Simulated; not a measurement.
# Electric field gradients in HfH2

Computed with DFT PBE, scalar-relativistic, plane waves, PAW. Settings: 420 eV plane-wave cutoff, Γ-centred 16×16×16 mesh, Fermi-Dirac smearing of 0.15 eV. No spin polarisation.

Relaxed structure:
```yaml
crystal:
  lattice:
    - [-1.74068, 1.74068, 2.17049]
    - [1.74068, -1.74068, 2.17049]
    - [1.74068, 1.74068, -2.17049]
  atoms:
    - { symbol: Hf, position: [0.00000, 0.00000, 0.00000] }
    - { symbol: H, position: [0.75000, 0.25000, 0.50000] }
    - { symbol: H, position: [0.25000, 0.75000, 0.50000] }
```

In a metal these results depend on the k mesh and the smearing. Spin–orbit coupling is left out, which matters for gradients at heavy nuclei.

Give V_zz (10²¹ V/m²) and the asymmetry η at each distinct site.

Answers

```tsv
atom	V_zz	η
Hf (atom 1)	-3.04	0.00
H (atom 2)	-0.023	0.00
```

Cost: the run behind this (3 atoms in its input, 2 SCF iterations) took 4.2 s (wall time) on one thread (processor not recorded). The program was a development build.
